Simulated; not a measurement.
# Te2Rh (P-3m1): electronic heat capacity and spin susceptibility from the density of states

Theory: DFT PBE+D3(BJ), scalar-relativistic, plane waves, PAW.

Cutoff 420 eV; k points 12×12×8 on the computed 3-atom cell (Γ-centred); Gaussian smearing, width 0.10 eV; no spin polarisation.

Relaxed cell: P-3m1, a = 3.916 Å, b = 3.916 Å, c = 5.266 Å, α = 90.00°, β = 90.00°, γ = 120.00°, 3 atoms in the primitive cell. Whether it is the stable form of this composition wasn't checked.

The density of states at the Fermi level is 1.655 states/eV in the cell of 3 atoms (1 formula unit; both spins, tetrahedra on a 18×18×12 mesh).

What Sommerfeld coefficient and Pauli susceptibility does this give?

Per formula unit N(E_F) = 1.655 states/eV. γ = (π²/3) k_B² N(E_F) N_A = 2.357 mJ/(mol K²) per state/eV, so γ = 3.9 mJ/(mol K²), a mole of formula units. χ_P = μ_B² N(E_F) N_A = 3.23×10⁻⁵ emu/mol per state/eV gives 5.3×10⁻⁵ emu/mol. This is the bare band result: a measured γ of the same phase is as a rule larger by a factor 1 + λ from phonons and spin fluctuations, the spin part of χ is larger by the Stoner factor, and a measured χ also holds orbital and core terms. N(E_F) at one energy is sensitive to the mesh where the density of states has sharp peaks.

Spin-orbit coupling is left out, which matters for the bands of heavy elements.

Cost: 1 run of about 1 core-minutes, on Arm Neoverse V2 (shared hosts).